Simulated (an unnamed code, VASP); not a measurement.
LiBr in VASP and in the unnamed code

The input INCAR:

```
PREC = Accurate
ENCUT = 520
EDIFF = 1E-7
ISMEAR = 0
SIGMA = 0.05
LREAL = F
LASPH = T
NELM = 80
ALGO = Normal
ISIF = 2
LWAVE = F
LCHARG = T
GGA = PS
LELF = T
LVHAR = T
NBANDS = 18
```

KPOINTS

```
Automatic mesh
0
Gamma
  6 6 4
```

File POSCAR:

```
LiBr
1.0
    4.0777729137      0.0000000000      0.0000000000
   -2.0388864569      3.5314549342      0.0000000000
    0.0000000000      0.0000000000      6.5928921176
Li Br
2 2
Direct
    0.6666666667      0.3333333333      0.8768752400
    0.3333333333      0.6666666667      0.3768752400
    0.6666666667      0.3333333333      0.4981227600
    0.3333333333      0.6666666667      0.9981227600
```

Input for the unnamed code:

```yaml
crystal:
  lattice:
    - [4.0777729137, 0.0, 0.0]
    - [-2.0388864569, 3.5314549342, 0.0]
    - [0.0, 0.0, 6.5928921176]
  atoms:
    - { symbol: Li, position: [0.6666666667, 0.3333333333, 0.87687524] }
    - { symbol: Li, position: [0.3333333333, 0.6666666667, 0.37687524] }
    - { symbol: Br, position: [0.6666666667, 0.3333333333, 0.49812276] }
    - { symbol: Br, position: [0.3333333333, 0.6666666667, 0.99812276] }
basis:
  ecutwfc: 420
kpoints:
  mp_grid: { grid: [6, 6, 4] }
hamiltonian:
  xc: pbesol
scf:
  occupations: { method: gaussian, width: 0.05 }
output:
  forces: true
  stress: true
  eigenvalues: true
```

Change from the starting cell: strain -0.015 along x and y, -0.015 along z, atoms carried along.

Alike in both runs: task single point; functional PBEsol; k mesh 6 × 6 × 4; occupations gaussian, width 0.05 eV; no spin polarisation.

|  | VASP | unnamed code |
| --- | --- | --- |
| version | VASP 6.6.1 | unnamed code |
| potentials or method | VASP PAW PBE potentials, release 64 (Li_sv, Br) | scalar-relativistic, plane waves, PAW |
| plane-wave cutoff (eV) | 520 | 420 |
| valence electrons in the cell | 20 | 20 |

```tsv
	VASP	unnamed code	unnamed code less VASP
gap on the k mesh at the Fermi level (eV)	4.93	4.93	-0.003
least direct gap on the mesh (eV)	4.93	4.93	-0.003
```

 A k mesh can miss the band edges.
